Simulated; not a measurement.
**Two inputs for SnH8N2Cl6**

Cell: a computed structure from the Materials Project (it need not be an observed phase), taken as it stands.

Space group Fm-3m (No. 225); a = 9.9890 Å.

| site | Wyckoff | site symmetry | x | y | z |
| --- | --- | --- | --- | --- | --- |
| Sn | 4a | m-3m | 0.0000 | 0.0000 | 0.0000 |
| H | 32f | .3m | 0.1907 | 0.3093 | 0.1907 |
| N | 8c | -43m | 0.2500 | 0.2500 | 0.2500 |
| Cl | 24e | 4m.m | 0.5000 | 0.2449 | 0.5000 |

One atom of each set is listed; the run and its k-mesh use a cell of 17 atoms with edges of 7.06, 7.06, 7.06 Å.

Reference run. All values are calculated (DFT, PBE, plane waves and PAW, scalar-relativistic, 420 eV cutoff, Γ-centred 5×5×5 k-points, Fermi–Dirac smearing 0.02 eV), not measured.

**Question.** The input is changed as follows: `scf.mixing.algorithm`: not typed → broyden; `scf.mixing.beta`: not typed → 0.5; `hamiltonian.xc`: pbe → r2scan; `scf.lower_state_search`: not typed → standard. What happens to V_zz (10²¹ V/m²) and η?

**Answer.** 

| site | V_zz reference | η reference | V_zz changed | η changed |
| --- | --- | --- | --- | --- |
| H | 3.18 | 0.00 | 3.10 | 0.00 |
| Cl | 16.66 | 0.00 | 16.08 | 0.00 |

The largest change of V_zz is on Cl, from 16.66 to 16.08. In per cent, |V_zz| changes by -2 on H, -4 on Cl (all sites that start above 0.5). Sites without a gradient aren't listed. The cutoff that the program takes moves with it, from 420 to 500 eV. SCF iterations: 7 and 8.

On the reference run: The largest force is 0.3 eV/Å, so the atoms aren't at the calculated equilibrium and relaxing them would move these values. Without spin–orbit coupling (the program notes it for Sn) the gradients can shift by some per cent, and by up to a factor of two, as the program warns. The lattice is static: at room temperature ammonium may turn and average the couplings of its hydrogen.

Of two timed runs behind this (inputs of 17 atoms), the shorter needed 15 s of wall time and the longer 38 s, on one thread of Arm Neoverse V1. Launch command: `dft run input.yaml --threads 1 --pin off --max-ram 2560MiB --backend cpu --events-out ev --progress --plain --runs-dir out`. The hosts were shared, so the times are rough. The program was a development build.
